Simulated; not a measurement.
Set up this calculation, as the native input.

* Task: single point
* Functional: PBEsol
* Potentials or basis: built-in PAW
* Cutoff: 420 eV (not typed: the program's choice for these potentials)
* k mesh: 6 × 9 × 6
* Occupations: fermi-dirac, width 0.05 eV
* Spin: no spin polarisation

The system is NbRh.

```xyz
4
Lattice="4.5100 0.0000 0.0000 0.0000 2.8130 0.0000 0.0000 0.0000 4.8080" Properties=species:S:1:pos:R:3 pbc="T T T"
Rh    3.4038    1.4135    1.6069
Rh    1.1259    1.3966    3.2613
Nb    3.3816   -0.0337    3.9618
Nb    1.1468   -0.0006    0.8952
```

The cell isn't the ideal one: atoms moved at random, drawn with an rms of 0.05 Å.

These files were run (other wordings do the same):

input.yaml

```yaml
crystal:
  lattice:
    - [4.51, 0.0, 0.0]
    - [0.0, 2.813, 0.0]
    - [0.0, 0.0, 4.808]
  atoms:
    - { symbol: Rh, position: [0.754712, 0.502498, 0.334217] }
    - { symbol: Rh, position: [0.249636, 0.496463, 0.678312] }
    - { symbol: Nb, position: [0.749801, -0.011993, 0.823996] }
    - { symbol: Nb, position: [0.254286, -0.000217, 0.18619] }
hamiltonian:
  xc: pbesol
  pseudopotentials: { kind: paw }
kpoints:
  mp_grid: { grid: [6, 9, 6] }
scf:
  occupations: { method: fermi_dirac, width: 0.05 }
output:
  forces: true
  stress: true
  eigenvalues: true
```

Potentials or basis: built-in PAW.

The run is started by

```console
$ dft run input.yaml --threads 2 --pin off --max-ram 5632MiB --backend cpu --events-out ev --progress --plain --runs-dir out
```

Results of the run:

* Pressure: 1.6 GPa
* Largest force: 0.691 eV/Å
* Band gap on the k mesh: none (metal or under the smearing width)

Caveat: the PAW data sets come from PBE, with cores solved anew for the run's functional, which leaves a small shift of forces and pressure.

It took 12 s on 2 threads of Arm Neoverse V2 (shared host), peak memory 0.5 GiB.
